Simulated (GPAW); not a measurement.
# Sn2Ir (Fm-3m) in GPAW: single point with PBE

Aim: the single point of Sn2Ir with PBE.

All numbers are computed with GPAW 26.7.0; they aren't measurements. Logs are shortened: lines on timing, memory, paths and dates and some standing lists are left out, and cuts for length are marked. The log counts tension as positive stress, the text compression.

### 1 The crystal as given

The structure is cubic, space group Fm-3m (No. 225). The conventional cell has a = 6.338 Å, b = 6.338 Å, c = 6.338 Å, α = 90.00°, β = 90.00°, γ = 90.00°. Ir (site symmetry m-3m) has 8 Sn at 2.74 Å as nearest neighbours. Sn (site symmetry -43m) is surrounded by 4 Ir at 2.74 Å.

### 2 Single point, PBE

run.py

```python
from ase.dft.bandgap import bandgap
from ase.io import read, write
from ase.units import GPa
from gpaw import GPAW, PW

atoms = read('Sn2Ir.xyz')

calc = GPAW(mode=PW(600),
            xc='PBE',
            kpts={'size': (7, 7, 7), 'gamma': True},
            occupations={'name': 'methfessel-paxton', 'order': 0, 'width': 0.011},
            nbands=36,
            convergence={'density': 1e-05, 'energy': 1e-05},
            maxiter=150,
            txt='gpaw.txt')
atoms.calc = calc
energy = atoms.get_potential_energy()
forces = atoms.get_forces()
stress = atoms.get_stress()
calc.write('gs.gpw')
write('result.traj', atoms)
print(f'Energy: {energy:.6f} eV')
print('Forces (eV/A):')
print(forces.round(4))
print('Stress (GPa):', (stress / GPa).round(3))
print('Fermi level:', round(calc.get_fermi_level(), 4), 'eV')
print(f'Gap: {bandgap(calc)[0]:.4f} eV, direct: {bandgap(calc, direct=True)[0]:.4f} eV')
```

Sn2Ir.xyz

```xyz
3
Lattice="0.0000000000 3.1690000000 3.1690000000 3.1690000000 0.0000000000 3.1690000000 3.1690000000 3.1690000000 0.0000000000" Properties=species:S:1:pos:R:3 pbc="T T T"
Ir     0.0000000000      0.0000000000      0.0000000000
Sn     4.7535000000      4.7535000000      4.7535000000
Sn     1.5845000000      1.5845000000      1.5845000000
```

Potentials or basis: GPAW PAW data sets (gpaw-data 1.2.1), pw.

Run with:

```sh
OMP_NUM_THREADS=1 python run.py
```

gpaw.txt:

```text
__  _  _
 | _ |_)|_||  |
 |__||  | ||/\| - 26.7.0

Input parameters:
  mode=PW(ecut=600.0),
  convergence={'density': 1e-05, 'energy': 1e-05},
  kpts=MonkhorstPack(size=(7, 7, 7), gamma=True),
  maxiter=150,
  nbands=36,
  occupations=Occupations(name='methfessel-paxton', order=0, width=0.011),
  xc=XC(name='PBE')

Diagonalizing LCAO Hamiltonian
Converting LCAO to pw mode

                      Sn

            Sn

       Ir

Atoms  # Å, Bohr magnetons
|   | symbol |        x |        y |        z |    initial magnetic moments |
|---|--------|----------|----------|----------|-----------------------------|
| 0 |     Ir | 0.000000 | 0.000000 | 0.000000 | ( 0.0000,  0.0000,  0.0000) |
| 1 |     Sn | 4.753500 | 4.753500 | 4.753500 | ( 0.0000,  0.0000,  0.0000) |
| 2 |     Sn | 1.584500 | 1.584500 | 1.584500 | ( 0.0000,  0.0000,  0.0000) |

Unit cell  # Å
| periodic |        x |        y |        z |  lengths |    angles |
|----------|----------|----------|----------|----------|-----------|
|      yes | 0.000000 | 3.169000 | 3.169000 | 4.481643 | 60.000000 |
|      yes | 3.169000 | 0.000000 | 3.169000 | 4.481643 | 60.000000 |
|      yes | 3.169000 | 3.169000 | 0.000000 | 4.481643 | 60.000000 |

Number of symmetries: 48
Symmetry operations  # r_c * U_cc + t_c -> r_c
|    | kind |            matrix            |
|----|------|------------------------------|
|  0 |  σ   |  1, 0, 0,  1, 0,-1,  1,-1, 0 |
|  1 |  C2  |  1, 0, 0,  1,-1, 0,  1, 0,-1 |
|  2 |  E   |  1, 0, 0,  0, 1, 0,  0, 0, 1 |
|  3 |  σ   |  1, 0, 0,  0, 0, 1,  0, 1, 0 |
|  4 |  C4  |  1, 0,-1,  1, 0, 0,  1,-1, 0 |
|  5 |  S6  |  1, 0,-1,  1,-1, 0,  1, 0, 0 |
|  6 |  σ   |  1, 0,-1,  0, 1,-1,  0, 0,-1 |
|  7 |  C3  |  1, 0,-1,  0, 0,-1,  0, 1,-1 |
|  8 |  S6  |  1,-1, 0,  1, 0, 0,  1, 0,-1 |
|  9 |  C4  |  1,-1, 0,  1, 0,-1,  1, 0, 0 |
| 10 |  C3  |  1,-1, 0,  0,-1, 1,  0,-1, 0 |
| 11 |  σ   |  1,-1, 0,  0,-1, 0,  0,-1, 1 |
| 12 |  σ   |  0, 1, 0,  1, 0, 0,  0, 0, 1 |
| 13 |  C4  |  0, 1, 0,  0, 1,-1, -1, 1, 0 |
| 14 |  C3  |  0, 1, 0,  0, 0, 1,  1, 0, 0 |
| 15 |  S6  |  0, 1, 0, -1, 1, 0,  0, 1,-1 |
| 16 |  C2  |  0, 1,-1,  1, 0,-1,  0, 0,-1 |
| 17 |  σ   |  0, 1,-1,  0, 1, 0, -1, 1, 0 |
| 18 |  S4  |  0, 1,-1,  0, 0,-1,  1, 0,-1 |
| 19 |  C4  |  0, 1,-1, -1, 1, 0,  0, 1, 0 |
| 20 |  C3  |  0, 0, 1,  1, 0, 0,  0, 1, 0 |
| 21 |  σ   |  0, 0, 1,  0, 1, 0,  1, 0, 0 |
| 22 |  S6  |  0, 0, 1,  0,-1, 1, -1, 0, 1 |
| 23 |  C4  |  0, 0, 1, -1, 0, 1,  0,-1, 1 |
| 24 |  S4  |  0, 0,-1,  1, 0,-1,  0, 1,-1 |
| 25 |  C3  |  0, 0,-1,  0, 1,-1,  1, 0,-1 |
| 26 |  C2  |  0, 0,-1,  0,-1, 0, -1, 0, 0 |
| 27 |  S6  |  0, 0,-1, -1, 0, 0,  0,-1, 0 |
| 28 |  S4  |  0,-1, 1,  1,-1, 0,  0,-1, 0 |
| 29 |  C4  |  0,-1, 1,  0, 0, 1, -1, 0, 1 |
| 30 |  C2  |  0,-1, 1,  0,-1, 0,  1,-1, 0 |
| 31 |  σ   |  0,-1, 1, -1, 0, 1,  0, 0, 1 |
| 32 |  C3  |  0,-1, 0,  1,-1, 0,  0,-1, 1 |
| 33 |  S6  |  0,-1, 0,  0, 0,-1, -1, 0, 0 |
| 34 |  S4  |  0,-1, 0,  0,-1, 1,  1,-1, 0 |
| 35 |  C2  |  0,-1, 0, -1, 0, 0,  0, 0,-1 |
| 36 |  C2  | -1, 1, 0,  0, 1, 0,  0, 1,-1 |
| 37 |  S6  | -1, 1, 0,  0, 1,-1,  0, 1, 0 |
| 38 |  S4  | -1, 1, 0, -1, 0, 1, -1, 0, 0 |
| 39 |  C3  | -1, 1, 0, -1, 0, 0, -1, 0, 1 |
| 40 |  S6  | -1, 0, 1,  0, 0, 1,  0,-1, 1 |
| 41 |  C2  | -1, 0, 1,  0,-1, 1,  0, 0, 1 |
| 42 |  C3  | -1, 0, 1, -1, 1, 0, -1, 0, 0 |
| 43 |  S4  | -1, 0, 1, -1, 0, 0, -1, 1, 0 |
| 44 |  C2  | -1, 0, 0,  0, 0,-1,  0,-1, 0 |
| 45 |  i   | -1, 0, 0,  0,-1, 0,  0, 0,-1 |
| 46 |  σ   | -1, 0, 0, -1, 1, 0, -1, 0, 1 |
| 47 |  C2  | -1, 0, 0, -1, 0, 1, -1, 1, 0 |

BZ-sampling:
  Number of BZ points: 343
  Number of IBZ points: 20

  Monkhorst-Pack size: [7, 7, 7]
  Monkhorst-Pack shift: [0, 0, 0]

K-points  # in reciprocal-cell coordinates
|     |                                coordinates |     weight |
|-----|--------------------------------------------|------------|
|   0 | (  0.00000000,   0.00000000,   0.00000000) | 0.00291545 |
|   1 | (  0.14285714,   0.14285714,   0.00000000) | 0.01749271 |
|   2 | (  0.14285714,   0.14285714,   0.14285714) | 0.02332362 |
|   3 | (  0.28571429,   0.14285714,   0.14285714) | 0.03498542 |
|   4 | (  0.28571429,   0.28571429,   0.00000000) | 0.01749271 |
|   5 | (  0.28571429,   0.28571429,   0.14285714) | 0.06997085 |
|   6 | (  0.28571429,   0.28571429,   0.28571429) | 0.02332362 |
|   7 | (  0.42857143,  -0.28571429,  -0.28571429) | 0.03498542 |
|   8 | (  0.42857143,   0.28571429,  -0.42857143) | 0.13994169 |
|   9 | (  0.42857143,   0.28571429,  -0.28571429) | 0.06997085 |
| ... |                                            |            |
|  19 | (  0.42857143,   0.42857143,   0.42857143) | 0.02332362 |

Plane wave coefficients: 2141
Cutoff: 600.0 eV

Spin-components: 1 (collinear spins)
Bands:           36
Projectors:      18
Spin-degeneracy: 2
Datatype:        complex128

Parallelization:
  kpt:    1
  domain: 1
  band:   1

Density:
  Valence electrons: 43.0
  Components: 1
  Grid points: [27 27 27]
  Charge: 0.0  # |e|

Potential:
  Grid points: [27 27 27]

species:
  Ir:
    name:    Iridium
    Z:       77.0
    valence: 15
    core:    62
    charge:  0.0  # [|e|]
    compensation charges:
      type: gauss
      rc: 0.40  # [Å]
      lmax: 2
    cutoffs:
      filter: 2.40  # [Å]
      core: 2.36  # [Å]
    projectors
    | kind |    occ | energy [eV] | rcut [Å] |
    |------|--------|-------------|----------|
    |   6s |  2.000 |      -6.307 |    1.296 |
    |   5p |  6.000 |     -54.741 |    1.328 |
    |   6p |  0.000 |      -1.224 |    1.328 |
    |   5d |  7.000 |      -7.169 |    1.286 |
    |    s |        |      20.905 |    1.296 |
    |    d |        |      20.043 |    1.286 |

    Using partial waves for Ir as LCAO basis

  Sn:
    name:    Tin
    Z:       50.0
    valence: 14
    core:    36
    charge:  0.0  # [|e|]
    compensation charges:
      type: gauss
      rc: 0.38  # [Å]
      lmax: 2
    cutoffs:
      filter: 2.23  # [Å]
      core: 2.35  # [Å]
    projectors
    | kind |    occ | energy [eV] | rcut [Å] |
    |------|--------|-------------|----------|
    |   5s |  2.000 |     -10.538 |    1.201 |
    |   5p |  2.000 |      -3.696 |    1.270 |
    |   4d | 10.000 |     -25.845 |    1.185 |
    |    s |        |      16.674 |    1.201 |
    |    p |        |      23.515 |    1.270 |
    |    d |        |       1.367 |    1.185 |

    Using partial waves for Sn as LCAO basis

Reference energy: -820506.235950  # eV

eigensolver:
  PPCG
  Converge bands: occupied
  niter=2

density mixing:
  MSR1-Mixer
  Pratt-step length: 0.05
  Maximum mixing coefficient: 0.75
  Old densities: 10
  SVD Regularization: 0.005
  Good broyden scale: 1.0
  Trust region scale: 1.0
  Backstep threshold: 4.0
  History deletion threshold: 6.0
  Fourier metric: weight=20.0, sigma=0.015

occupation numbers:
  Methfessel-Paxton:
    width: 0.0110  # eV
    order: 0

poisson solver:
  ecut: 4800.0  # eV

xc functional:
  name: PBE with 2 nearest neighbor stencil

convergence criteria:
- Maximum integral of absolute [dens]ity change: 1e-05 electrons / valence electron
- Maximum [total energy] change in last 3 cyles: 1e-05 eV / valence electron
- Maximum integral of absolute [eigenst]ate change: 4e-08 eV^2 / valence electron
maximum number of iterations: 150

SCF iterations
|iter     | |      energy | eigst |  dens |
|---------|-|-------------|-------|-------|
|iter:   1| |  -18.980290 | +0.35 |       |
|iter:   2| |  -18.806562 | -1.68 | -1.27 |
|iter:   3| |  -18.341335 | -2.04 | -1.33 |
|iter:   4| |  -18.304221 | -2.95 | -1.65 |
|iter:   5| |  -18.308353 | -3.08 | -1.95 |
|iter:   6| |  -18.310278 | -4.15 | -2.53 |
|iter:   7| |  -18.310596 | -4.65 | -2.98 |
|iter:   8| |  -18.310604c| -6.15 | -3.81 |
|iter:   9| |  -18.310605c| -7.51c| -4.51 |
|iter:  10| |  -18.310605c| -7.63c| -4.98 |
|iter:  11| |  -18.310605c| -8.24c| -6.20c|

Converged in 11 steps
Energy contributions relative to reference atoms: (reference = -820506.235950)

Energy contributions:
  Kinetic:          24.017418
  Coulomb:         -19.821904
  Zero:             -0.306107
  External:          0.000000
  Xc:              -22.199956
  Entropy:          -0.000112
  Spinorbit:         0.000000
  ----------------------------
  Free energy:     -18.310661
  Extrapolated:    -18.310605

dipole moment: (-22.827652, -22.827652, -22.827652)  # |e|*Ang

Fermi level: 9.255
Eigenvalues  # (at kpt = [0.000, 0.000, 0.000])
| band index |      eig [eV] | occ [0-2] |
|------------|---------------|-----------|
|          0 |       -39.243 |     2.000 |
|        ... |               |           |
|         12 |       -11.840 |     2.000 |
|         13 |        -2.229 |     2.000 |
|         14 |         4.909 |     2.000 |
|         15 |         4.909 |     2.000 |
|         16 |         4.909 |     2.000 |
|         17 |         7.143 |     2.000 |
[... 8 lines left out ...]
|         26 |        13.885 |     0.000 |
|         27 |        13.885 |     0.000 |
|        ... |               |           |
|         35 |        26.419 |     0.000 |

No gap
No difference between direct/indirect transitions

Forces  # eV/Ang
|        x |        y |        z |
|----------|----------|----------|
| -0.00000 | -0.00000 | -0.00000 |  # Ir   0
|  0.00000 | -0.00000 | -0.00000 |  # Sn   1
| -0.00000 |  0.00000 |  0.00000 |  # Sn   2

Stress tensor  # eV/Ang^3
|         x |         y |         z |
|-----------|-----------|-----------|
| -0.028077 | -0.000000 |  0.000000 |
| -0.000000 | -0.028077 |  0.000000 |
|  0.000000 |  0.000000 | -0.028077 |

# Writing to gs.gpw (mode='')
```

Run time: 31 s. Hardware: 1 thread of Arm Neoverse V2, shared host; peak memory 0.2 GiB.

Results:

| Property | Result |
| --- | --- |
| Free energy | -18.3107 eV |
| Pressure | 4.5 GPa |
| Band gap on the k mesh | none (metal or under the smearing width) |

The run has no spin-orbit coupling, so splittings on Ir are missing.
